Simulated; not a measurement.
## PdAu: strain energy, fitted

PdAu, R-3m, a = 2.822 Å, c = 13.698 Å. The structure is a Materials Project entry; whether it is the stable form wasn't checked. The program: PBEsol, PAW, 420 eV, Γ-centred 15×15×4 mesh on 6 atoms, Gaussian smearing 0.10 eV; no spin polarisation. Series: biaxial strain in the a-b plane, c and atoms relaxed; x is the strain in per cent. y is the free energy over the unstrained cell, V0 = 15.744 Å³/atom.

| x (%) | y (meV/atom) |
| --- | --- |
| -4.0 | ? |
| -2.0 | 11.82 |
| 0.0 | 0.00 |
| 2.0 | 9.57 |
| 4.0 | 34.93 |

**Question.** Fit y = c2 x² + c3 x³ to the other rows, turn c2 into a modulus, and predict the missing energy.

**Answer.** Least squares on the rows shown. y = 2.6878 x² − 0.12660 x³. In eV per unit strain² c2 is 26.88; M is the biaxial modulus (E = M V0 ε²): 26.88 × 160.2 / (15.744) = 273 GPa. At x = -4.0 the fit asked for gives 51.11 meV/atom. The run gave 53.04 meV/atom, so the fit is 1.93 meV/atom too low, 3.6 % of the span of the series, against an rms of 0.10 meV/atom on the fitted rows. The row lies outside the fitted range. With a term in x⁴ added, a fit to the same known rows (none to spare) predicts 52.93 meV/atom, so most of the miss is curvature that the known rows already hold.

Spin–orbit coupling is left out, which can shift energies with elements as heavy as these.

Wall times with 6 atoms in the input, where recorded: PBEsol single point, 31 s; PBEsol cell relaxation (4 runs), 1.9 to 2.4 min each. They ran on one thread (processor not recorded). The times give a sense of scale, and aren't a controlled comparison. The program was a development build.
